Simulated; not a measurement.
Density of states of a InPt3 cell (a packing that fell into a crystal (Pmma at 0.1 Å)), per eV and atom, broadened by Gaussian smearing of width 0.1 eV and averaged over bins of 0.4 eV, from 8 eV under the Fermi level at most up to where the solved bands end.

Method: DFT PBE, scalar-relativistic, plane waves, PAW.

Cutoff 420 eV; k points 7×6×7 on the computed 8-atom cell (Γ-centred); Gaussian smearing, width 0.10 eV; no spin polarisation.

```xyz
8
Lattice="4.7415 -0.0227 -0.0063 0.0195 5.8120 -0.0151 -0.0003 0.0112 4.8820" Properties=species:S:1:pos:R:3 pbc="T T T"
In    3.0626    2.5099    1.2704
In    0.6892    2.5275    4.1715
Pt    3.0725    5.4163    1.1100
Pt    3.0557    1.0041    3.6223
Pt    0.6988    5.4331    4.3167
Pt    0.6879    1.0109    1.8292
Pt    0.6959    4.0331    1.8201
Pt    3.0642    4.0258    3.6132
```

```csv
E − E_F (eV),total,Pt 5d,In 5p,Pt 6s,In 5s
-7.85,0.148,0.019,0.034,0.047,0.044
-7.45,0.212,0.032,0.048,0.069,0.056
-7.05,0.266,0.070,0.049,0.067,0.073
-6.65,0.300,0.104,0.049,0.073,0.067
-6.25,0.433,0.203,0.060,0.116,0.045
-5.85,0.621,0.359,0.070,0.146,0.036
-5.45,0.885,0.643,0.074,0.138,0.019
-5.05,1.074,0.879,0.066,0.095,0.019
-4.65,1.145,0.997,0.069,0.054,0.009
-4.25,1.524,1.354,0.081,0.055,0.013
-3.85,1.596,1.429,0.090,0.042,0.012
-3.45,1.152,1.024,0.072,0.027,0.010
-3.05,1.587,1.429,0.086,0.036,0.010
-2.65,1.468,1.306,0.092,0.035,0.010
-2.25,1.374,1.242,0.071,0.028,0.009
-1.85,1.370,1.250,0.053,0.033,0.010
-1.45,1.516,1.403,0.042,0.033,0.013
-1.05,1.100,0.974,0.049,0.042,0.012
-0.65,1.014,0.932,0.031,0.025,0.007
-0.25,1.228,1.128,0.040,0.035,0.009
0.15,0.564,0.443,0.049,0.042,0.015
0.55,0.372,0.228,0.057,0.046,0.018
0.95,0.380,0.206,0.070,0.052,0.029
1.35,0.390,0.164,0.075,0.070,0.044
1.75,0.448,0.154,0.087,0.095,0.066
2.15,0.303,0.085,0.064,0.059,0.056
2.55,0.205,0.045,0.041,0.048,0.037
2.95,0.264,0.053,0.073,0.065,0.028
3.35,0.255,0.047,0.066,0.061,0.042
```

The columns after the total are the largest Löwdin projections on the valence shells of the potentials, so they needn't add up, and the weight of a shell that a potential lacks goes to other orbitals. The cell has no gap on the mesh.

Spin-orbit coupling is left out, which matters for the bands of heavy elements.

Cost: 2 runs of about 2.3 core-minutes in all (earlier runs that led there not counted), on Intel Xeon 6975P-C (Granite Rapids) (shared hosts).